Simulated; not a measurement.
A plane-wave DFT run (scalar-relativistic PAW potentials unless the input names others): input and command.

```yaml
crystal:
  lattice:
    - [0.0, 2.8167820789, 2.8167820789]
    - [2.8167820789, 0.0, 2.8167820789]
    - [2.8167820789, 2.8167820789, 0.0]
  atoms:
    - { symbol: Zn, position: [0.0, 0.0, 0.0] }
    - { symbol: Se, position: [0.25, 0.25, 0.25] }
basis:
  ecutwfc: 420
kpoints:
  mp_grid: { grid: [8, 8, 8] }
hamiltonian:
  xc: pbesol
scf:
  occupation: { method: gaussian, width: 0.02 }
  max_iter: 75
output:
  forces: true
  eigenvalues: true
  stress: true
```

```bash
dft run input.yaml --threads 1 --pin off --max-ram 2560MiB --backend cpu --events-out ev --progress --plain --runs-dir out
```

What is wrong with this input?

The program refuses it, because of a misspelt key (the key scf.occupations typed as occupation). With the key spelt rightly it is accepted.

Abridged log:
```
Error: YAML parse error: error: line 16 column 3: unknown field `occupation`, expected one of max_iter, algorithm, n_extra_bands, self_checks, convergence, lower_state_search, omitted_lower_state_checks, lower_solution_reach, mixing, occupations, eigensolver, initial_density, exx
  --> <input>:16:3
   |
14 |   xc: pbesol
15 | scf:
16 |   occupation: { method: gaussian, width: 0.02 }
   |   ^ unknown field `occupation`, expected one of max_iter, algorithm, n_extra_bands, self_checks, convergence, lower_state_search, omitted_lower_state_checks, lower_solution_reach, mixing, occupations, eigensolver, initial_density, exx
17 |   max_iter: 75
18 | output:
   |
```